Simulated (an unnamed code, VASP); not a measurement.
# Li: VASP beside the unnamed code

```
Li
1.0
    -1.75000    1.75000    1.76750
     1.75000   -1.75000    1.76750
     1.75000    1.75000   -1.76750
Li
1
Direct
  0.00000 0.00000 0.00000
```

Change from the starting cell: zz strain of +1 %, PAW files.

Alike in both runs: task electric field gradients; functional LDA; k mesh 13 × 13 × 13; occupations fermi-dirac, width 0.05 eV; no spin polarisation.

|  | VASP | unnamed code |
| --- | --- | --- |
| version | VASP 6.6.1 | unnamed code |
| potentials or method | VASP PAW LDA potentials, release 64 (Li_sv) | PAW with the unnamed code's default frozen-core files, scalar-relativistic |
| plane-wave cutoff (eV) | 520 | 420 |
| valence electrons in the cell | 3 | 3 |

|  | VASP | unnamed code | unnamed code less VASP |
| --- | --- | --- | --- |
| Vzz of the field gradient on the site that differs most (V/Å²) | 0.0 | 0.0 | -0.01 |

How long it took:

|  | VASP | unnamed code |
| --- | --- | --- |
| wall time | not given | 1.9 s |
| run on | 1 core | 1 thread |
| processor | Intel Xeon Platinum 8488C (Sapphire Rapids) | Arm Neoverse V1 |
| launch command | `mpirun -np 1 vasp_std > vasp.out` | `dft run input.yaml --threads 1 --pin off --max-ram 3072MiB --backend cpu --events-out ev --progress --plain --runs-dir out` |

Each time is that of a single run on a shared host, so it is rough. A run may also have computed things that aren't shown. The unnamed code was a development build.
